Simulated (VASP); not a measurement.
Li3ClO:

```
Cl O Li
1.0
     3.90834    0.00000    0.00000
     0.00000    3.90834    0.00000
     0.00000    0.00000    3.90834
Cl O Li
1 1 3
Cartesian
  0.0000 0.0000 0.0000
  1.9542 1.9542 1.9542
  1.9542 1.9542 0.0000
  1.9542 0.0000 1.9542
  0.0000 1.9542 1.9542
```

The cell comes from a database or a generator and needn't be the stable form of this composition.

Base run:

- Program: VASP 6.6.1
- Functional: PBE0
- Potentials or basis: VASP PAW PBE potentials, release 64 (Cl, O, Li_sv)
- Cutoff: 520 eV
- k mesh: 4 × 4 × 4
- Occupations: gaussian, width 0.02 eV
- Spin: no spin polarisation

Its results: band gap on the k mesh 7.01 eV, indirect (least direct gap 7.10 eV).

**Question.** The run is repeated on the same cell with these changes: functional from PBE0 to r2SCAN-EpsX. What comes out?

**Answer.** Band gap on the k mesh 8.06 eV, indirect (least direct gap 8.08 eV).

Wall times with 5 atoms in the input: PBE0 band structure, 4.1 min; r2SCAN-EpsX band structure, 8 min. They ran on 4 MPI ranks of Intel Xeon Platinum 8488C (Sapphire Rapids). This isn't a like-for-like benchmark. The hosts were shared with other jobs.
